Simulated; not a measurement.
## ZrO2: the effect of functional

The system is ZrO2.

```xyz
6
Lattice="-2.0076 2.0076 5.3459 2.0076 -2.0076 5.3459 2.0076 2.0076 -5.3459" Properties=species:S:1:pos:R:3 pbc="T T T"
Zr    0.0000    2.0076    2.6729
Zr    0.0000    0.0000    0.0000
O     0.0000    2.0076    0.5174
O     0.0000    2.0076    4.8285
O     0.0000    0.0000    2.1555
O     0.0000    0.0000    8.5362
```

Measurements of this composition are mostly on another form, of space group No. 14.

Alike in all runs:

* Program: an electronic-structure code
* Task: band structure
* Potentials or basis: all-electron LAPW, scalar-relativistic
* Basis error allowed: 0.002 eV/atom
* k mesh: 9 × 9 × 9
* Occupations: fermi-dirac, width 0.05 eV
* Spin: no spin polarisation

```csv
functional,cutoff,gap on the mesh (eV),pressure (GPa),largest force (eV/Å)
PBEsol,326 eV (chosen from the basis error),3.87,-2.4,0.08
LDA,326 eV (chosen from the basis error),?,?,?
r2SCAN,327 eV (chosen from the basis error),4.49,-0.2,0.03
```

Q: What does the run with functional LDA give?

A: gap on the mesh 3.83 eV; pressure -6.3 GPa; largest force 0.16 eV/Å.

Wall-clock times with 6 atoms in the input: LDA band structure, 16 s; PBEsol band structure, 17 s; r2SCAN band structure, 17 s. They ran on 4 threads of Intel Xeon 6975P-C (Granite Rapids). This isn't a like-for-like benchmark. The hosts were shared, and the program was a development build.
